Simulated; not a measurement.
## What moves the pressure of ZnNi?

```xyz
2
Lattice="2.6966 0.0000 0.0000 0.0000 2.6966 0.0000 0.0000 0.0000 3.1820" Properties=species:S:1:pos:R:3 pbc="T T T"
Zn    1.3483    1.3483    1.5910
Ni    0.0000    0.0000    0.0000
```

Atom numbers follow the list: Zn1, Ni2.

Structure from Materials Project entry mp-429 (possibly hypothetical), not relaxed further.

Spin polarisation is left out, and whether a magnetic state lies lower isn't shown here.

Computed with DFT, r2SCAN, all-electron LAPW, scalar-relativistic.

Numerical set-up: a Γ-centred 12×12×10 k mesh, Fermi–Dirac smearing of 0.03 eV, basis error target 1 meV/atom, no spin polarisation.

In this reference run the pressure is -0.2 GPa (positive in compression). Each change below is made alone, on the same k mesh, with fractional coordinates held unless an atom is moved; x, y and z are the Cartesian axes.

**Question.** One change shifts the pressure by -3.9 GPa. Which?
A. functional pbe
B. atom 1 (Zn) moved by (0.0693, 0.0693, 0.0693) Å
C. volume scaled by 1.025
D. z strained by +4 % at fixed volume
E. functional pbesol
F. volume scaled by 0.975

**Answer.** C. The others give: z strained by +4 % at fixed volume, +0.1 GPa; atom 1 (Zn) moved by (0.0693, 0.0693, 0.0693) Å, +1.2 GPa; volume scaled by 0.975, +4.5 GPa; functional pbe, +7.2 GPa; functional pbesol, -1.3 GPa.

Time and hardware: 7 timed runs behind this (inputs of 2 atoms) took 19 s to 1.9 min of wall time each (median 41 s), on one thread of Arm Neoverse V1 (where recorded). Some hosts were shared, so the times are rough. The program was a development build.
